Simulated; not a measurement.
# Mg3Fe (Pmm2): convergence with k mesh

Aim: find how far k mesh must go before the results for Mg3Fe settle, at PBE. This setting moves, with any that are tied to it; all else stays.

Program: an electronic-structure code. These are calculated values, not measurements. Logs are shortened: lines on timing, memory, paths and dates and some standing lists are left out, and cuts for length are marked.

## (1) Starting point

Symmetry: Pmm2, No. 25, orthorhombic system. Conventional cell: a = 2.933 Å, b = 4.670 Å, c = 5.149 Å, α = 90.00°, β = 90.00°, γ = 90.00°. Fe (site symmetry mm2) has 10 Mg at 2.80 to 2.98 Å and 2 Fe at 2.93 Å as nearest neighbours. Mg (site symmetry mm2) has 10 Mg at 2.80 to 3.13 Å and 2 Fe at 2.80 Å as nearest neighbours. Mg (site symmetry mm2) is surrounded by 8 Mg at 2.80 to 3.13 Å and 4 Fe at 2.88 Å. Mg (site symmetry mm2) has 8 Mg at 2.93 Å and 4 Fe at 2.94 to 2.98 Å as nearest neighbours.

The cell comes from a database or a generator and needn't be the stable form of this composition.

## (2) With k mesh 3 × 2 × 2

Contents of input.yaml:

```yaml
crystal:
  lattice:
    - [2.933391, 0.0, 0.0]
    - [0.0, 4.669568, 0.0]
    - [0.0, 0.0, 5.148822]
  atoms:
    - { symbol: Fe, position: [0.0, 0.0, 0.158813], spin: 3.0 }
    - { symbol: Mg, position: [0.0, 0.5, 0.857841] }
    - { symbol: Mg, position: [0.5, 0.5, 0.320174] }
    - { symbol: Mg, position: [0.5, 0.0, 0.663173] }
hamiltonian:
  xc: pbe
  pseudopotentials: { kind: nc, source: spms }
magnetization:
  spin_polarized: true
kpoints:
  mp_grid: { grid: [3, 2, 2] }
scf:
  occupations: { method: gaussian, width: 0.05 }
output:
  forces: true
  stress: true
  eigenvalues: true
```

Potentials or basis: SPMS NC.

Run with:

```sh
$ dft run input.yaml --threads 2 --pin off --max-ram 5632MiB --backend cpu --events-out ev --progress --plain --runs-dir out
```

Standard output:

```text
Warning: RAYON_NUM_THREADS=2 ignored (pool sized by the plan → 2); use --threads N
Engine: dft, aarch64-unknown-linux-gnu
Pseudopotentials: kind: nc
Pseudopotential: Fe, nc, valence charge 16, recommended cutoff 870.764359871616 eV (normal), Fe.nc.paw
Pseudopotential: Mg, nc, valence charge 10, recommended cutoff 761.918814887664 eV (normal), Mg.nc.paw
Functional definition: PBE
  parameter kappa = 0.804
  parameter beta = 0.06672455060314922
  exchange = pbe_x(kappa = kappa, mu = beta*pi^2/3)
  correlation = pbe_c(beta = beta)
Crystal: 4 atoms, lattice volume = 70.527 Å³
Basis set: ecut = 870.764359871616 eV, 4109 PW (Γ), exchange–correlation on 60×90×100 points (8 copies of the dense FFT grid, shifted against one another)
Bands: 30, of which v1, the nominal top of the filled ones, is band 23 counted from 1 (22 counted from 0)
Symmetry: 4 space group operations
Space group: Pmm2 (ITA 25), of the structure as read, at distance tolerance 4.1e-5 Å
Magnetic group: BNS 25.57 (UNI 155), of the structure as read, at distance tolerance 4.1e-5 Å
k-points: 8 of 12
Non-local potential: Fe, projectors of the file, l = 0: 2, l = 1: 2, l = 2: 2
Non-local potential: Mg, projectors of the file, l = 0: 2, l = 1: 2
Initial density: superposition of atomic densities (chi_scale 0.1, normalization cell, long waves kept (reshape's long-wave potential 0.01 eV rms))
Starting moments: Σ|m| = 3 μB on 1 of 4 sites
Initial wavefunctions: pseudopotential atomic-orbital guess
Functional: x = pbe(κ = 0.804, μ = 0.2195149727645171), c = pbe(β = 0.06672455060314922)
SCF iter   1: F=—  HF=-7758.997142 eV  |F-HF|=—  |Δ(HF+E_count)|=         —  Δρ=6.24e-2 (↑5.89e-2 ↓6.24e-2)  dr2=1.86e0  dr2_m=2.16e0  M=1.499 μB ∫|m|=2.307 μB  β_m=0.30  ethr=3.10e-3  ⟨swp⟩=7.6  Hψ=2328  notcnv=0
preconditioner: auto → Kerker (q_TF=auto, 2.541 Å⁻¹)  [metal: Δε(μ)=0.049 eV  Ē_g=5.929 eV  σ=0.050 eV  W_gap=0.47  n_scr=20 (ndim 8)  ℏωp=16.5 eV  f_vac=0.000  D(μ)=4.81/eV (n_scr^D=46)]
spin=Collinear: Kerker preconditioning applied to the charge; magnetization (m = ρ↑ − ρ↓) channel mixes plain (no charge-response kernel on spin).
SCF iter   2: F=—  HF=-7759.040087 eV  |F-HF|=—  |Δ(HF+E_count)|=   4.29e-2  Δρ=4.59e-2 (↑4.59e-2 ↓3.38e-2)  dr2=3.88e-1  dr2_m=9.62e-1  M=1.668 μB ∫|m|=2.522 μB  β_m=0.30  ethr=3.10e-3  ⟨swp⟩=1.1  Hψ=616  notcnv=0
spin-set hold released at iteration 2 (site moments show no strong build): the magnetisation degrees of freedom join the quasi-Newton model from the next iteration; the mixer history was kept
SCF iter   3: F=—  HF=-7759.082916 eV  |F-HF|=—  |Δ(HF+E_count)|=   4.28e-2  Δρ=3.10e-2 (↑3.10e-2 ↓2.92e-2)  dr2=4.17e-1  dr2_m=5.47e-1  M=1.506 μB ∫|m|=2.457 μB  β_m=0.09  ethr=8.43e-4  ⟨swp⟩=1.8  Hψ=505  notcnv=0  defer=22
SCF iter   4: F=—  HF=-7759.104834 eV  |F-HF|=—  |Δ(HF+E_count)|=   2.19e-2  Δρ=2.28e-2 (↑2.28e-2 ↓1.74e-2)  dr2=1.62e-1  dr2_m=2.31e-1  M=1.601 μB ∫|m|=2.581 μB  β_m=0.65  ethr=8.43e-4  ⟨swp⟩=1.0  Hψ=455  notcnv=0  defer=22
[... 17 lines left out ...]
SCF iter  22: F=-7759.150523 eV  HF=-7759.150542 eV  |F-HF|=1.92e-5  |Δ(HF+E_count)|=   1.11e-5  Δρ=9.48e-5 (↑9.48e-5 ↓6.57e-5)  dr2=2.21e-5  dr2_m=1.56e-6  M=1.381 μB ∫|m|=2.703 μB  β_m=0.90  ethr=2.39e-7  ⟨swp⟩=1.9  Hψ=503  notcnv=0  defer=23
SCF iter  23: F=-7759.150538 eV  HF=-7759.150547 eV  |F-HF|=9.05e-6  |Δ(HF+E_count)|=   4.73e-6  Δρ=1.00e-4 (↑3.58e-5 ↓1.00e-4)  dr2=1.16e-5  dr2_m=1.58e-6  M=1.376 μB ∫|m|=2.699 μB  β_m=0.95  ethr=4.80e-8  ⟨swp⟩=2.0  Hψ=786  notcnv=0  defer=23
SCF iter  24: F=-7759.150546 eV  HF=-7759.150547 eV  |F-HF|=1.16e-6  |Δ(HF+E_count)|=   4.60e-7  Δρ=5.62e-5 (↑1.59e-5 ↓5.62e-5)  dr2=1.69e-6  dr2_m=7.03e-7  M=1.376 μB ∫|m|=2.699 μB  β_m=0.97  ethr=2.52e-8  ⟨swp⟩=2.1  Hψ=652  notcnv=0  defer=23
SCF iter  25: F=-7759.150547 eV  HF=-7759.150547 eV  |F-HF|=5.49e-8  |Δ(HF+E_count)|=   2.32e-7  Δρ=1.10e-5 (↑3.41e-6 ↓1.10e-5)  dr2=7.56e-8  dr2_m=2.79e-8  M=1.376 μB ∫|m|=2.698 μB  β_m=0.99  ethr=2.17e-10  ⟨swp⟩=10.0  Hψ=2643  notcnv=0
SCF iter  26: F=-7759.150547 eV  HF=-7759.150547 eV  |F-HF|=1.78e-9  |Δ(HF+E_count)|=   7.36e-9  Δρ=1.18e-6 (↑4.38e-7 ↓1.18e-6)  dr2=2.19e-9  dr2_m=1.93e-10  M=1.376 μB ∫|m|=2.698 μB  ethr=1.64e-10  ⟨swp⟩=3.9  Hψ=1346  notcnv=0
at 6 of the mixer's solves, the last at iteration 21, it left a direction of its history that read negative out of its fit and stepped the other way along it
SCF 1 converged in 26 iterations: F = -7759.150547 eV  dr2 = 2.19e-9
SCF converged after 26 iterations
Magnetization: 1.3759 μB (23.6879 up, 22.3121 down)
Absolute magnetization: 2.6982 μB (∫|ρ↑−ρ↓|)
Spin contamination: 0.3757 ħ² per cell (⟨S²⟩ above its minimum at these occupations)
Per-site moments (μB) at R_I (Å): [(2.022796730179543, 1.1559303533758811), (-0.0740976764040213, 1.153366128278621), (-0.09159429910447614, 1.153366128278621), (-0.10121069101287915, 1.2075838988506227)]
Free energy (F): -7759.150547 eV
Harris-Foulkes:  -7759.150547 eV  (|F-HF|=1.78e-9)
Internal energy: -7759.147942 eV  (E = F + TS)
E sigma→0 (E₀):  -7759.149245 eV
Entropy (-TS):   -0.002605 eV (-0.651 meV/atom)
Fermi energy:    9.338520 eV
--- Per-component energies (eV) ---
  E_band       = -1314.734176
  E_kinetic    = 3504.627074
  E_local      = -6972.724217  (includes V_loc(G=0)·N_el)
  E_nonlocal   = -1329.199697
  E_hartree    = 2351.312199
  E_xc         = -1020.166166
  E_vxc        = -1220.059878  (∫ρ·V_xc dr)
  E_ewald      = -4292.997136
  E_smearing   = -0.002605  (= −TS)
  E_closure    = -0.000000  (closes the sum)
  Σ components = -7759.150547   (vs F -7759.150547, Δ=0.00e0)
--- Forces (eV/Å), atoms counted from 1 ---
  atom   1  Fe     0.00000000     0.00000000    -0.11294154
  atom   2  Mg     0.00000000     0.00000000     0.15508923
  atom   3  Mg     0.00000000     0.00000000     0.01395836
  atom   4  Mg     0.00000000     0.00000000    -0.05612398
  max |Σ_I F_I| component: 1.79e-5 eV/Å
--- Stress (GPa, compression-positive) ---
       -1.412930       0.000000       0.000000
        0.000000       2.242237       0.000000
        0.000000       0.000000       4.238124
  P = ⅓ Tr σ = 1.6891 GPa (16.891 kbar)
--- Band table (eV; the first three rows and the last of 16) ---
  k-point 0 ↑: bands = ["-77.9573", "-66.6576", "-66.4720", "-66.3510", "-44.2827", "-44.2545", "-44.1776", "-33.4837", "-33.4746", "-33.4227", "-33.3110", "-33.2667", "-33.2029", "-33.1879", "-33.1498", "-33.0801", "1.6719", "6.2297", "7.0233", "7.2096", "7.3790", "7.8471", "7.9223", "8.0812", "8.3599", "10.4162", "13.0966", "14.2076", "14.6306", "15.2363"]
  k-point 1 ↑: bands = ["-77.9573", "-66.6576", "-66.4720", "-66.3510", "-44.2826", "-44.2545", "-44.1776", "-33.4836", "-33.4718", "-33.4225", "-33.3111", "-33.2667", "-33.2046", "-33.1894", "-33.1499", "-33.0801", "2.9741", "3.2250", "6.9113", "7.0951", "7.5305", "7.8440", "7.9234", "9.5414", "10.0409", "10.0966", "11.6357", "14.2007", "14.8949", "19.0004"]
  k-point 2 ↑: bands = ["-77.9573", "-66.6576", "-66.4721", "-66.3510", "-44.2827", "-44.2545", "-44.1776", "-33.4834", "-33.4758", "-33.4173", "-33.3162", "-33.2669", "-33.1975", "-33.1929", "-33.1498", "-33.0799", "3.2517", "3.5622", "6.7710", "7.0532", "7.7237", "7.8475", "7.9052", "8.2080", "8.8215", "10.5065", "10.5587", "16.2469", "17.2286", "19.1605"]
  k-point 7 ↓: bands = ["-76.5118", "-66.6782", "-66.4967", "-66.3801", "-42.2987", "-42.2663", "-42.2177", "-33.5364", "-33.4811", "-33.4415", "-33.3339", "-33.3155", "-33.2159", "-33.2156", "-33.1999", "-33.1122", "5.9069", "6.1944", "6.2799", "6.9665", "9.1984", "9.2952", "9.4502", "9.4579", "9.7952", "11.9801", "12.9650", "13.0173", "13.7974", "16.3333"]
```

Wall time 9 s (2 threads of Arm Neoverse V1, shared host); peak memory 0.36 GiB.

What came out:

- Free energy: -7759.1505 eV
- Pressure: 1.7 GPa
- Largest force: 0.155 eV/Å
- Band gap on the k mesh: none (metal or under the smearing width)
- Net moment: 1.38 μB per cell
- Absolute moment: 2.70 μB per cell
- Site moments: Fe +2.02; Mg -0.07, -0.09, -0.10 μB

## (3) With k mesh 4 × 2 × 2

input.yaml, as its differences from that of step 2:

```diff
@@ -16,3 +16,3 @@
 kpoints:
-  mp_grid: { grid: [3, 2, 2] }
+  mp_grid: { grid: [4, 2, 2] }
 scf:
```

Potentials or basis: SPMS NC.

Run with:

```sh
$ dft run input.yaml --threads 2 --pin off --max-ram 5632MiB --backend cpu --events-out ev --progress --plain --runs-dir out
```

It took 6.7 s on 2 threads of Arm Neoverse V1, shared host; peak memory 0.38 GiB.

Results:

| Property | Result |
| --- | --- |
| Free energy | -7759.2181 eV |
| Pressure | 2.7 GPa |
| Largest force | 0.266 eV/Å |
| Band gap on the k mesh | none (metal or under the smearing width) |
| Net moment | 1.88 μB per cell |
| Absolute moment | 2.89 μB per cell |
| Site moments | Fe +2.31; Mg -0.03, -0.07, -0.09 μB |

## (4) With k mesh 4 × 3 × 3

input.yaml, as its differences from that of step 3:

```diff
@@ -16,3 +16,3 @@
 kpoints:
-  mp_grid: { grid: [4, 2, 2] }
+  mp_grid: { grid: [4, 3, 3] }
 scf:
```

Run with:

```sh
$ dft run input.yaml --threads 2 --pin off --max-ram 5632MiB --backend cpu --events-out ev --progress --plain --runs-dir out
```

Run time: 6.2 s. Hardware: 2 threads of Arm Neoverse V1, shared host; peak memory 0.38 GiB.

Results:

```
Free energy            : -7759.3546 eV
Pressure               : 3.4 GPa
Largest force          : 0.191 eV/Å
Band gap on the k mesh : none (metal or under the smearing width)
Net moment             : 2.50 μB per cell
Absolute moment        : 2.94 μB per cell
Site moments           : Fe +2.55; Mg +0.02, -0.02, -0.05 μB
```

## (5) With k mesh 5 × 3 × 3

input.yaml, as its differences from that of step 4:

```diff
@@ -16,3 +16,3 @@
 kpoints:
-  mp_grid: { grid: [4, 3, 3] }
+  mp_grid: { grid: [5, 3, 3] }
 scf:
```

Run with:

```sh
$ dft run input.yaml --threads 2 --pin off --max-ram 5632MiB --backend cpu --events-out ev --progress --plain --runs-dir out
```

Wall time 7.7 s (2 threads of Arm Neoverse V1, shared host); peak memory 0.39 GiB.

Results:

```yaml
Free_energy: -7759.3605 eV
Pressure: 3.7 GPa
Largest_force: 0.224 eV/Å
Band_gap_on_the_k_mesh: none (metal or under the smearing width)
Net_moment: 2.46 μB per cell
Absolute_moment: 3.05 μB per cell
Site_moments: Fe +2.62; Mg +0.01, -0.04, -0.06 μB
```

## (6) With k mesh 7 × 4 × 4

input.yaml, as its differences from that of step 5:

```diff
@@ -16,3 +16,3 @@
 kpoints:
-  mp_grid: { grid: [5, 3, 3] }
+  mp_grid: { grid: [7, 4, 4] }
 scf:
```

Potentials or basis: SPMS NC.

Run with:

```sh
$ dft run input.yaml --threads 2 --pin off --max-ram 5632MiB --backend cpu --events-out ev --progress --plain --runs-dir out
```

Wall time 30 s (2 threads of Arm Neoverse V1, shared host); peak memory 0.51 GiB.

It converged, with:

```
Free energy            : -7759.3836 eV
Pressure               : 3.6 GPa
Largest force          : 0.250 eV/Å
Band gap on the k mesh : none (metal or under the smearing width)
Net moment             : 2.38 μB per cell
Absolute moment        : 3.01 μB per cell
Site moments           : Fe +2.56; Mg +0.00, -0.04, -0.06 μB
```

## (7) With k mesh 8 × 5 × 5

input.yaml, as its differences from that of step 6:

```diff
@@ -16,3 +16,3 @@
 kpoints:
-  mp_grid: { grid: [7, 4, 4] }
+  mp_grid: { grid: [8, 5, 5] }
 scf:
```

Run with:

```sh
$ dft run input.yaml --threads 2 --pin off --max-ram 5632MiB --backend cpu --events-out ev --progress --plain --runs-dir out
```

Wall time 26 s (2 threads of Arm Neoverse V1, shared host); peak memory 0.56 GiB.

The run converged. Its results:

- Free energy: -7759.3865 eV
- Pressure: 3.2 GPa
- Largest force: 0.169 eV/Å
- Band gap on the k mesh: none (metal or under the smearing width)
- Net moment: 2.24 μB per cell
- Absolute moment: 2.89 μB per cell
- Site moments: Fe +2.47; Mg -0.01, -0.05, -0.06 μB

## (8) With k mesh 10 × 7 × 6

input.yaml, as its differences from that of step 7:

```diff
@@ -16,3 +16,3 @@
 kpoints:
-  mp_grid: { grid: [8, 5, 5] }
+  mp_grid: { grid: [10, 7, 6] }
 scf:
```

Run with:

```sh
$ dft run input.yaml --threads 2 --pin off --max-ram 5632MiB --backend cpu --events-out ev --progress --plain --runs-dir out
```

It took 53 s on 2 threads of Arm Neoverse V1, shared host; peak memory 0.81 GiB.

It converged, with:

```
Free energy            : -7759.3813 eV
Pressure               : 3.3 GPa
Largest force          : 0.166 eV/Å
Band gap on the k mesh : none (metal or under the smearing width)
Net moment             : 2.24 μB per cell
Absolute moment        : 2.92 μB per cell
Site moments           : Fe +2.49; Mg -0.01, -0.05, -0.06 μB
```

## (9) With k mesh 12 × 8 × 7

input.yaml, as its differences from that of step 8:

```diff
@@ -16,3 +16,3 @@
 kpoints:
-  mp_grid: { grid: [10, 7, 6] }
+  mp_grid: { grid: [12, 8, 7] }
 scf:
```

Potentials or basis: SPMS NC.

Run with:

```sh
$ dft run input.yaml --threads 2 --pin off --max-ram 5632MiB --backend cpu --events-out ev --progress --plain --runs-dir out
```

It took 88 s on 2 threads of Arm Neoverse V1, shared host; peak memory 1 GiB.

It converged, with:

* Free energy: -7759.3823 eV
* Pressure: 3.4 GPa
* Largest force: 0.198 eV/Å
* Band gap on the k mesh: none (metal or under the smearing width)
* Net moment: 2.28 μB per cell
* Absolute moment: 2.96 μB per cell
* Site moments: Fe +2.52; Mg -0.01, -0.05, -0.06 μB

## (10) With k mesh 15 × 9 × 9

input.yaml, as its differences from that of step 9:

```diff
@@ -16,3 +16,3 @@
 kpoints:
-  mp_grid: { grid: [12, 8, 7] }
+  mp_grid: { grid: [15, 9, 9] }
 scf:
```

Run with:

```sh
$ dft run input.yaml --threads 2 --pin off --max-ram 5632MiB --backend cpu --events-out ev --progress --plain --runs-dir out
```

It took 2.3 min on 2 threads of Arm Neoverse V1, shared host; peak memory 1.3 GiB.

It converged, with:

* Free energy: -7759.3821 eV
* Pressure: 3.3 GPa
* Largest force: 0.175 eV/Å
* Band gap on the k mesh: none (metal or under the smearing width)
* Net moment: 2.26 μB per cell
* Absolute moment: 2.95 μB per cell
* Site moments: Fe +2.51; Mg -0.01, -0.05, -0.06 μB

## (11) Summary

| k mesh | energy less the tightest run, at zero smearing (meV/atom) | pressure (GPa) | largest force (eV/Å) | absolute moment (μB) | SCF cycles | CPU time (s) | peak memory (GiB) |
| --- | --- | --- | --- | --- | --- | --- | --- |
| 3 × 2 × 2 | 57.78 | 1.69 | 0.155 | 2.70 | 26 | 18 | 0.36 |
| 4 × 2 × 2 | 40.68 | 2.68 | 0.266 | 2.89 | 13 | 13 | 0.38 |
| 4 × 3 × 3 | 6.67 | 3.45 | 0.191 | 2.94 | 11 | 12 | 0.38 |
| 5 × 3 × 3 | 5.73 | 3.69 | 0.224 | 3.05 | 13 | 15 | 0.39 |
| 7 × 4 × 4 | -0.34 | 3.65 | 0.250 | 3.01 | 17 | 59 | 0.51 |
| 8 × 5 × 5 | -1.22 | 3.21 | 0.169 | 2.89 | 12 | 52 | 0.56 |
| 10 × 7 × 6 | 0.12 | 3.26 | 0.166 | 2.92 | 12 | 100 | 0.81 |
| 12 × 8 × 7 | -0.09 | 3.39 | 0.198 | 2.96 | 13 | 170 | 1 |
| 15 × 9 × 9 | 0.00 | 3.33 | 0.175 | 2.95 | 13 | 280 | 1.3 |

Against the tightest run, the energy stays within 1 meV/atom from 10 × 7 × 6 on; the pressure stays within 0.1 GPa from 10 × 7 × 6 on; the absolute moment stays within 0.02 μB from 12 × 8 × 7 on. Not settled before the last step: the largest force (to 0.005 eV/Å). Meshes of other sizes hit other points, so gaps and Fermi surfaces needn't settle smoothly. The tightest run that finished is the yardstick and may itself not be fully converged.
